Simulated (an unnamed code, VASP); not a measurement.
# GaN: VASP beside the unnamed code

Contents of INCAR:

```
  PREC = Accurate
  ENCUT = 520
  EDIFF = 1E-7
  ISMEAR = 0
  SIGMA = 0.1
  LREAL = F
  LASPH = T
  NELM = 80
  ALGO = Fast
  ISIF = 2
  LWAVE = F
  LCHARG = T
  GGA = PS
  LELF = T
  LVHAR = T
  NBANDS = 16
```

Contents of KPOINTS:

```
Automatic mesh
0
Gamma
  8 8 8
```

File POSCAR:

```
GaN
1.0
    0.0000000000      2.1352350000      2.1352350000
    2.1352350000      0.0000000000      2.1352350000
    2.1352350000      2.1352350000      0.0000000000
Ga N
1 1
Direct
    0.0000000000      0.0000000000      0.0000000000
    0.5000000000      0.5000000000      0.5000000000
```

Input for the unnamed code:

```yaml
crystal:
  lattice:
    - [0.0, 2.135235, 2.135235]
    - [2.135235, 0.0, 2.135235]
    - [2.135235, 2.135235, 0.0]
  atoms:
    - { symbol: Ga, position: [0.0, 0.0, 0.0] }
    - { symbol: "N", position: [0.5, 0.5, 0.5] }
basis:
  ecutwfc: 420
kpoints:
  mp_grid: { grid: [8, 8, 8] }
hamiltonian:
  xc: pbesol
scf:
  occupations: { method: gaussian, width: 0.1 }
output:
  forces: true
  stress: true
  eigenvalues: true
```

Measurements of this composition are mostly on another form, of space group No. 186.

Alike in both runs: task single point; functional PBEsol; k mesh 8 × 8 × 8; occupations gaussian, width 0.1 eV; no spin polarisation.

|  | VASP | unnamed code |
| --- | --- | --- |
| version | VASP 6.6.1 | unnamed code |
| potentials or method | VASP PAW PBE potentials, release 64 (Ga_d, N) | scalar-relativistic, plane waves, PAW |
| plane-wave cutoff (eV) | 520 | 420 |
| valence electrons in the cell | 18 | 18 |

|  | VASP | unnamed code | unnamed code less VASP |
| --- | --- | --- | --- |
| gap on the k mesh at the Fermi level (eV) | 0.34 | 0.35 | +0.008 |
| least direct gap on the mesh (eV) | 2.37 | 2.36 | -0.013 |
| pressure (GPa) | -7.3 | -7.7 | -0.40 |

Caveats: the PAW data sets were made with another functional, which shifts forces and pressure a little (VASP). A k mesh can miss the band edges.

Cost of the runs:

|  | VASP | unnamed code |
| --- | --- | --- |
| wall time | not given | 0.48 s |
| run on | 1 core | 1 thread |
| processor | Intel Xeon Platinum 8175M (Skylake/Cascade Lake) | not recorded |
| launch command | `mpirun -np 1 vasp_std > vasp.out` | `dft run input.yaml --threads 1 --pin off --max-ram 1228MiB --backend cpu --events-out ev --progress --plain --runs-dir out` |

Each time is that of a single run on a host shared with other jobs, which can slow it. A time includes anything else that the run computed. The unnamed code was a development build.
